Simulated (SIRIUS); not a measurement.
PtRh: equation of state with PBEsol

The system is PtRh.

```xyz
2
Lattice="1.3703 0.7911 4.4762 -1.3703 0.7911 4.4762 0.0000 -1.5822 4.4762" Properties=species:S:1:pos:R:3 pbc="T T T"
Pt    0.0000    0.0000    0.0000
Rh    0.0000    0.0000    6.7144
```

The cell comes from a database or a generator and needn't be the stable form of this composition.

```json
{
 "Program": "SIRIUS 7.12.0",
 "Task": "equation of state",
 "Functional": "PBEsol",
 "Potentials or basis": "all-electron FP-LAPW",
 "Cutoff": "185 eV",
 "Basis": "apw+lo standard",
 "k mesh": "11 × 11 × 11",
 "Occupations": "fermi-dirac, width 0.05 eV",
 "Spin": "no spin polarisation",
 "Muffin tin radii": "Pt 2.49, Rh 2.4 bohr",
 "Basis cutoff (gk_cutoff)": "3.69 1/bohr",
 "Cutoff of density and potential (pw_cutoff)": "20 1/bohr",
 "lmax of the basis": "11",
 "lmax of density and potential": "8",
 "Valence relativity": "iora",
 "Core states": "Pt 1s2s2p3s3p3d4s4p4d, Rh 1s2s2p3s3p3d",
 "Local orbitals (radial functions)": "Pt 17, Rh 13",
 "Smallest sphere radius times basis cutoff": "8.86"
}
```

- Equilibrium volume: 14.27 Å³/atom
- Bulk modulus at fixed shape and positions: 288 GPa
- Pressure derivative of the bulk modulus: 4.8 (rough: it moves with the points fitted)

Energy against volume, from the lowest point:
| volume (Å³/atom) | energy (meV/atom) |
| --- | --- |
| 13.684 | 23.60 |
| 13.975 | 5.84 |
| 14.266 | 0.00 |
| 14.557 | 4.98 |
| 14.848 | 19.46 |
| 15.140 | 42.49 |
| 15.431 | 72.83 |

All runs of the series together: 24 min on 1 thread of Arm Neoverse V2, on a shared host.

Caveat: the cell was scaled at fixed shape and fractional positions, which overstates the stiffness of a crystal with free parameters, most of all of layers and chains. Spin-orbit coupling is left out, which matters for the levels of Pt.
